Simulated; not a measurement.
Calculated field gradients at the nuclei for CdTe

The cell is a computed structure from the Materials Project (it need not be an observed phase), atoms as given.

```yaml
crystal:
  lattice:
    - [4.63327, 0.00000, 0.00000]
    - [-2.31663, 4.01253, 0.00000]
    - [0.00000, 0.00000, 7.60243]
  atoms:
    - { symbol: Cd, position: [0.33333, 0.66667, 0.00036] }
    - { symbol: Cd, position: [0.66667, 0.33333, 0.50036] }
    - { symbol: Te, position: [0.33333, 0.66667, 0.37464] }
    - { symbol: Te, position: [0.66667, 0.33333, 0.87464] }
```

Atom numbers follow the list; atoms alike are taken as one site, whose name carries the number of the first.

Computed with an electronic-structure code: DFT, PBE, plane waves and PAW (field gradients read without the response of the frozen cores, which leaves them typically 4 to 6 % off), scalar-relativistic, 420 eV cutoff, Γ-centred 7×7×4 k-points, Fermi–Dirac smearing 0.02 eV.

V_zz is the principal component of the electric field gradient with the largest magnitude, η = (V_xx − V_yy)/V_zz and C_Q = eQV_zz/h. Directions are in the Cartesian axes of the cell vectors above, for the atom listed; none is given where the gradient is under 0.02 or η is above 0.95.

Task: Which values are expected at the nuclei?

Result: 

```csv
site,first atom,first shell,V_zz (10²¹ V/m²),η,"direction of V_zz (x, y, z)"
Cd,1,4 Te at 2.84–2.85 Å,0.083,0.00,0.00 0.00 1.00
Te,3,4 Cd at 2.84–2.85 Å,0.86,0.00,0.00 0.00 1.00
```

An axis of threefold or higher order runs through Cd and Te, so V_zz lies along it and η is zero.

Without spin–orbit coupling the gradients at and beside Te can be off by some per cent, at some sites by more. With a gap of 0.7 eV on this mesh, small gradients can still move by 0.1 × 10²¹ V/m² or more as the k-mesh gets denser.

Hardware: 1 thread of Intel Xeon 6975P-C (Granite Rapids) (x86_64; 16 cores open to the job, memory cap 3.0 GiB, no GPU), a shared host with a load of 0.1 a core. Wall time 6.7 s, CPU time 6.7 s, peak memory 0.48 GiB.
